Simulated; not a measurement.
Runs of the program on YSb. It takes space group Fm-3m (No. 225, cubic). The conventional cell has a = 6.190 Å, b = 6.190 Å, c = 6.190 Å, α = 90.00°, β = 90.00°, γ = 90.00°. Sb (site symmetry m-3m) has 6 Y at 3.10 Å as nearest neighbours. Around Y (site symmetry m-3m) lie 6 Sb at 3.10 Å.

| task | level | spin | cell | k mesh | cutoff (eV) | points for each segment of the path | gap on the mesh (eV) | pressure (GPa) | relaxed volume (Å³/atom) |
| --- | --- | --- | --- | --- | --- | --- | --- | --- | --- |
| relaxation of cell and atoms | PBEsol | off | relaxed | 8 × 8 × 8 | 420 | - | - | 0.0 | (a) |
| band structure | BLYP | off | as given | 8 × 8 × 8 | 420 | 14 | none | 3.5 | - |
| relaxation of cell and atoms | revPBE | off | relaxed | 8 × 8 × 8 | 420 | - | - | 0.0 | 30.50 |
| band structure | PBEsol | SOC, no magnetisation | as given | 6 × 6 × 6 | 420 | 14 | none | (b) | - |
| band structure | PBEsol | off | as given | 8 × 8 × 8 | 420 | 14 | none | -2.1 | - |
| relaxation of cell and atoms | BLYP | off | relaxed | 8 × 8 × 8 | 420 | - | none | 0.0 | 31.39 |
| relaxation of cell and atoms | LDA | off | relaxed | 8 × 8 × 8 | 420 | - | - | 0.0 | 27.84 |
| relaxation of cell and atoms | RPBE | off | relaxed | 8 × 8 × 8 | 420 | - | - | 0.0 | 30.71 |
| band structure | r2SCAN | off | as given | 8 × 8 × 8 | 500 | 14 | none | 0.6 | - |
| band structure | LDA | SOC, no magnetisation | as given | 6 × 6 × 6 | 420 | 14 | none | -4.0 | - |
| band structure | RPBE | off | as given | 8 × 8 × 8 | 420 | 14 | none | 2.1 | - |
| band structure | revPBE | off | as given | 8 × 8 × 8 | 420 | 14 | none | 1.7 | - |

Alike in all rows: potentials or basis built-in PAW; smearing fermi-dirac 0.05 eV.

Question: Estimate the missing entries.

Answer: (a) 28.63; (b) -2.2.

Caveats: the PAW data sets come from PBE, with cores solved anew for the run's functional, which leaves a small shift of forces and pressure; the plane-wave basis is chosen anew once the cell has moved, so the energies of steps on either side of that aren't comparable (some runs); spin-orbit coupling is left out, which moves the levels of the heavy elements (some runs).

A k mesh can miss the band edges, and rows without SOC leave out spin-orbit coupling on Sb, Y.

A gap of «none» marks a metal or a gap under the smearing width.

Runs at the PBE level aren't shown here.

Time and hardware: 12 timed runs behind this (inputs of 2 atoms) needed 2 to 29 s of wall time each (median 3.5 s), on 2 threads of Arm Neoverse V2. Among them: BLYP band structure, 2 s; revPBE band structure, 2.3 s; revPBE cell relaxation, 3.2 s; PBEsol cell relaxation, 3.9 s; r2SCAN band structure, 6.8 s; PBEsol band structure with spin-orbit coupling, 29 s. Launch command: `dft run input.yaml --threads 2 --pin off --max-ram 5632MiB --backend cpu --events-out ev --progress --plain --runs-dir out`. The times give a sense of scale, and aren't a controlled comparison. The hosts were shared, and the program was a development build.
